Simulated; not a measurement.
# BaAg2GeS4: relaxation

Input:

```yaml
crystal:
  lattice:
    - [-3.385885, 3.385885, 3.975489]
    - [3.385885, -3.385885, 3.975489]
    - [3.385885, 3.385885, -3.975489]
  atoms:
    - { symbol: Ge, position: [0.5, 0.5, 0.0] }
    - { symbol: Ag, position: [0.75, 0.25, 0.5] }
    - { symbol: Ag, position: [0.25, 0.75, 0.5] }
    - { symbol: S, position: [0.5323, 0.5323, 0.3766] }
    - { symbol: S, position: [0.4677, 0.8443, 0.0] }
    - { symbol: S, position: [0.1557, 0.1557, 0.6234] }
    - { symbol: S, position: [0.8443, 0.4677, 0.0] }
    - { symbol: Ba, position: [0.0, 0.0, 0.0] }
  symmetry: { tolerance: 0.0003 }
kpoints:
  mp_grid: { grid: [4, 4, 4], shift: [0, 0, 0] }
magnetization:
  spin_polarized: false
scf:
  occupations: { method: gaussian, width: 0.0733 }
  algorithm: density_mixing
hamiltonian:
  pseudopotentials: { kind: paw }
  xc: pbe
basis:
  ecutwfc: 420
output:
  forces: true
  stress: true
  eigenvalues: true
relax:
  max_steps: 40
  cell: {}
```

Launch command:

```bash
dft run input.yaml --threads 1 --pin off --max-ram 2560MiB --backend cpu --events-out ev --progress --plain --runs-dir out
```

Origin of the cell: a database entry, scaled a little.

Output (shortened):

```
SCF iter   1: F=—  HF=-29040.014721 eV  Δρ=1.20e-3  dr2=1.57e-3  defer=2
SCF iter   2: F=—  HF=-29040.016048 eV  Δρ=6.98e-4  dr2=6.56e-4  defer=4
SCF iter   3: F=—  HF=-29040.016594 eV  Δρ=3.38e-4  dr2=1.79e-4  defer=4
SCF iter   4: F=—  HF=-29040.016777 eV  Δρ=1.01e-4  dr2=2.19e-5  defer=4
SCF iter   5: F=—  HF=-29040.016875 eV  Δρ=3.88e-5  dr2=3.11e-6  defer=4
SCF iter   6: F=—  HF=-29040.016876 eV  Δρ=9.14e-6  dr2=3.11e-7  defer=4
SCF iter   7: F=-29040.016876 eV  HF=-29040.016876 eV  Δρ=3.80e-6  dr2=4.51e-8
relax step   1: F+E_penalty+E_count = -29040.016876 eV  Δ(F+E_penalty+E_count) = +0.000e0 eV  max|allowed force component| = 3.622e-1 eV/Å  Δτ_max = 0.0000 Å  P = +3.976 GPa  Ω = 182.303 Å³ […]
relax step   2: F+E_penalty+E_count = -29040.156781 eV  Δ(F+E_penalty+E_count) = -1.399e-1 eV  max|allowed force component| = 1.262e-1 eV/Å  Δτ_max = 0.0019 Å  P = +0.354 GPa  Ω = 193.307 Å³ […]
relax step   3: F+E_penalty+E_count = -29040.163641 eV  Δ(F+E_penalty+E_count) = -6.860e-3 eV  max|allowed force component| = 1.043e-2 eV/Å  Δτ_max = 0.0128 Å  P = +0.020 GPa  Ω = 193.736 Å³ […]
relax step   4: F+E_penalty+E_count = -29040.163988 eV  Δ(F+E_penalty+E_count) = -3.477e-4 eV  max|allowed force component| = 5.527e-3 eV/Å  Δτ_max = 0.0014 Å  P = -0.021 GPa  Ω = 193.943 Å³ […]
relax step   5: F+E_penalty+E_count = -29040.164121 eV  Δ(F+E_penalty+E_count) = -1.325e-4 eV  max|allowed force component| = 4.993e-3 eV/Å  Δτ_max = 0.0043 Å  P = -0.014 GPa  Ω = 194.024 Å³ […]
relax step   6: F+E_penalty+E_count = -29040.165643 eV  Δ(F+E_penalty+E_count) = -1.522e-3 eV  max|allowed force component| = 5.128e-3 eV/Å  Δτ_max = 0.0000 Å  P = -0.017 GPa  Ω = 194.024 Å³  stress off target by 2.48e-2 GPa […]
SCF 6 converged in 8 iterations: F = -29040.165643 eV  dr2 = 1.65e-11
basis re-selected at this cell: Δ(F+E_penalty+E_count) = -1.522e-3 eV, ΔP = -0.003 GPa vs the last step (what re-selecting the basis moved, of the pressure what is left beyond the Pulay corre […]
SCF converged after 8 iterations
Free energy (F): -29040.165643 eV
Harris-Foulkes:  -29040.165643 eV  (|F-HF|=1.09e-11)
Internal energy: -29040.165643 eV  (E = F + TS)
E sigma→0 (E₀):  -29040.165643 eV
Fermi energy:    8.361569 eV
--- Per-component energies (eV) ---
  E_band       = -971.766362
  E_kinetic    = 1760.926551
  E_local      = -10443.495697  (includes V_loc(G=0)·N_el)
  E_nonlocal   = 754.938745
  E_hartree    = 4586.295903
  E_xc         = -1000.027900
  E_vxc        = -1017.275507  (∫ρ·V_xc dr)
  E_paw        = -17456.068344  (= ΣΔE_a)
  E_vpaw       = -1199.453253  (= ΣTr[D̂ρ^β])
  E_aug_tail   = 0.000961  (compensation charges beyond the density's cutoff)
  E_ewald      = -7242.735863
  E_smearing   = -0.000000  (= −TS)
  Σ components = -29040.165643   (vs F -29040.165643, Δ=0.00e0)
--- Forces (eV/Å), atoms counted from 1 ---
  atom   1  Ge    -0.000000     0.000000     0.000000
  atom   2  Ag    -0.000000    -0.000000     0.000000
  atom   3  Ag    -0.000000     0.000000     0.000000
  atom   4  S     -0.005128    -0.005128     0.000374
  atom   5  S     -0.005128     0.005128    -0.000374
  atom   6  S      0.005128     0.005128     0.000374
  atom   7  S      0.005128    -0.005128    -0.000374
  atom   8  Ba    -0.000000     0.000000     0.000000
  max |Σ_I F_I| component: 4.34e-17 eV/Å
--- Stress (GPa, compression-positive) ---
       -0.024846       0.000000       0.000000
       -0.000000      -0.024846       0.000000
        0.000000       0.000000      -0.000133
  P = ⅓ Tr σ = -0.0166 GPa (-0.166 kbar)
--- Relaxed structure (5 steps of the walk, 5 accepted, 1 SCFs on fresh bases) ---
  F+E_penalty+E_count = -29040.165643 eV   max|allowed force component| = 5.128e-3 eV/Å   (the final SCF, on the basis selected at the relaxed cell)
  cell:  # Å, volume = 194.0236 Å³
    - [-3.423539, 3.423539, 4.138512]
    - [3.423539, -3.423539, 4.138512]
    - [3.423539, 3.423539, -4.138512]
  atoms:
    - { symbol: Ge, position: [0.500000, 0.500000, 0.0] }
    - { symbol: Ag, position: [0.75, 0.250000, 0.5] }
    - { symbol: Ag, position: [0.250000, 0.75, 0.5] }
    - { symbol: S, position: [0.533732, 0.533732, 0.379471] }
    - { symbol: S, position: [0.466268, 0.845739, 0.0] }
    - { symbol: S, position: [0.154261, 0.154261, 0.620529] }
    - { symbol: S, position: [0.845739, 0.466268, 0.0] }
    - { symbol: Ba, position: [0.0, 0.0, 0.0] }
```

Caveats: the relaxation held the start's symmetry, so the end may be a saddle point.

It ran for 77 s on 1 thread of Arm Neoverse V1, on a shared host, peak memory 0.48 GiB, from the program's own first density.
